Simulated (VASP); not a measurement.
Runs of VASP 6.6.1 on LuAs. It takes space group Fm-3m (No. 225, cubic). The conventional cell has a = 5.676 Å, b = 5.676 Å, c = 5.676 Å, α = 90.00°, β = 90.00°, γ = 90.00°. Around Lu (site symmetry m-3m) lie 6 As at 2.84 Å. As (site symmetry m-3m) has 6 Lu at 2.84 Å as nearest neighbours. The cell is a database's computed one.

```csv
task,level,cell,cutoff (eV),smearing,gap on the mesh (eV),pressure (GPa),relaxed volume (Å³/atom)
relaxation of cell and atoms,PBE+D4,relaxed,600,fermi-dirac 0.05 eV,none,0.0,22.56
relaxation of cell and atoms,PBE+D3,relaxed,600,fermi-dirac 0.05 eV,none,0.0,22.70
relaxation of cell and atoms,PBEsol+D3(BJ),relaxed,600,fermi-dirac 0.05 eV,none,0.0,(b)
single point,PBE,as given,520,gaussian 0.021 eV,none,1.3,-
single point,PBE,as given,520,gaussian 0.028 eV,none,1.2,-
relaxation of cell and atoms,PBE+rVV10,relaxed,600,fermi-dirac 0.05 eV,none,0.1,-
relaxation of cell and atoms,PBE+D3(BJ),relaxed,600,fermi-dirac 0.05 eV,none,0.0,22.35
relaxation of cell and atoms,PBEsol+D3,relaxed,600,fermi-dirac 0.05 eV,none,0.0,(a)
```

Alike in all rows: potentials or basis VASP PAW PBE potentials, release 64 (Lu, As); no spin polarisation; k mesh 8 × 8 × 8.

**Question.** Fill in the values left out.

**Answer.** (a) 21.76; (b) 21.39.

Caveats: pairwise dispersion overbinds metals, which lowers pressure and volume (some runs); the PAW data sets were made with another functional, which shifts forces and pressure a little (some runs); the relaxation stopped at its first step, so nothing moved (some runs).

A k mesh can miss the band edges, and the runs leave out spin-orbit coupling on As, Lu.

A gap of «none» marks a metal or a gap under the smearing width.

Cost: 8 timed runs behind this (inputs of 2 atoms) needed 24 s to 7.1 min of wall time each (median 67 s), on one MPI rank of Intel Xeon Platinum 8488C (Sapphire Rapids). Of these: PBE single point (2 runs), 24 to 28 s each; PBE+D4 cell relaxation, 62 s; PBE+D3 cell relaxation, 72 s; PBEsol+D3 cell relaxation, 73 s; PBEsol+D3(BJ) cell relaxation, 79 s; PBE+D3(BJ) cell relaxation, 7.1 min. Launch command: `mpirun -np 1 vasp_std > vasp.out`. Each time covers all that its run computed. The hosts were shared, so the times are rough.
